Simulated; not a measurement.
# BN: a single-point run

Aim: a sound single-point run of BN. The structure is shown as the input types it.

Program: an electronic-structure code. Level of theory: density functional or hybrid calculation with the settings of its input, plane waves (as first typed). These are calculated values, not measurements.

2 further runs of the same task are left out: 2 that didn't finish. Runs told in other sessions of the task aren't counted.

## Step 1: The structure to begin with

It takes space group Fmm2 (No. 42, orthorhombic). Conventional cell: a = 2.502 Å, b = 6.586 Å, c = 4.327 Å, α = 90.00°, β = 90.00°, γ = 90.00°. B (site symmetry mm2) is surrounded by 3 N at 1.44 Å. N (site symmetry mm2) has 3 B at 1.44 Å in its first shell of neighbours.

Coordinates:

```xyz
2
Lattice="0.0000 3.2929 2.1633 1.2510 0.0000 2.1633 1.2510 3.2929 0.0000" Properties=species:S:1:pos:R:3 pbc="T T T"
B     1.2510    3.2929    0.0005
N     1.2510    3.2929    2.8840
```

## Step 2: The calculation

The input, input.yaml:

```yaml
crystal:
  lattice:
    - [0.0, 3.2928569245, 2.1632761898]
    - [1.2509583898, 0.0, 2.1632761898]
    - [1.2509583898, 3.2928569245, 0.0]
  atoms:
    - { symbol: B, position: [0.0001138439, 0.0001138439, 0.9998861561] }
    - { symbol: "N", position: [0.6665861461, 0.6665861461, 0.3334138539] }
kpoints:
  mp_grid: { grid: [8, 8, 8] }
hamiltonian:
  xc: pbesol
scf:
  occupations: { method: fixed }
  n_extra_bands: 4
  convergence: { dr2_threshold: 1.0 }
  max_iter: 94
output:
  forces: true
  stress: true
  eigenvalues: true
```

The run is started by

```
$ dft run input.yaml --threads 4 --pin off --max-ram 4608MiB --backend cpu --events-out ev --progress --plain --runs-dir out
```

**Question.** How will this run end, and is anything wrong with its input?

The run converged and reported no error, with warnings (force scf threshold loose, stress scf threshold loose). Its log warns: «scf.convergence.dr2_threshold = 1e0 eV is looser than this run's default, which is 1e-7 eV or tighter. The error in the forces grows as the threshold's square root ...»

The threshold asked is loose, but the program put off the close and ended at dr2 = 1.1e-10, so little accuracy was lost here.

Run again and compare: delete scf.convergence.dr2_threshold (the default then holds).

Cost: of two timed runs behind this (inputs of 2 atoms), the shorter took 0.97 s of wall time and the longer 1 s, on 4 threads of Arm Neoverse N1. Among them: PBEsol single point, 0.97 s. The hosts were shared, so the times are rough. The program was a development build.
